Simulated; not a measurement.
A run of the program:

input.yaml

```yaml
crystal:
  lattice:
    - [1.4845, -3.929, 0.0]
    - [1.4845, 3.929, 0.0]
    - [0.0, 0.0, 2.932]
  atoms:
    - { symbol: Cr, position: [0.1445, 0.8555, 0.25], spin: 3.0 }
    - { symbol: Cr, position: [0.8555, 0.1445, 0.75], spin: 3.0 }
    - { symbol: B, position: [0.435, 0.565, 0.25] }
    - { symbol: B, position: [0.565, 0.435, 0.75] }
kpoints:
  mp_grid: { grid: [10, 10, 9] }
  band_path:
    path:
      - [0.0, 0.0, 0.0]
      - [0.2856891624, 0.2856891624, 0.0]
      - [0.0, 0.5, 0.0]
      - [0.0, 0.5, 0.5]
      - [0.2856891624, 0.2856891624, 0.5]
      - [0.0, 0.0, 0.5]
      - [0.0, 0.0, 0.0]
      - [-0.5, 0.5, 0.0]
    npoints: 12
scf:
  occupations: { method: fermi_dirac, width: 0.05 }
hamiltonian:
  xc: r2scan
  pseudopotentials: { kind: all_electron, lapw: { basis_error: 0.002 } }
magnetization:
  spin_polarized: true
output:
  forces: true
  stress: true
  eigenvalues: true
```

Potentials or basis: all-electron LAPW, scalar-relativistic.

Run with:

```bash
$ dft run input.yaml --threads 4 --pin off --max-ram 12288MiB --backend cpu --events-out ev --progress --plain --runs-dir out
```

Hardware: 4 threads of Arm Neoverse V2, with other jobs on the host.

Estimate the wall time of this run.

It took 62 s on 4 threads of Arm Neoverse V2 (shared host), peak memory 1 GiB. Counts: scf iterations 22, plane waves 335, k points 155, bands 27.
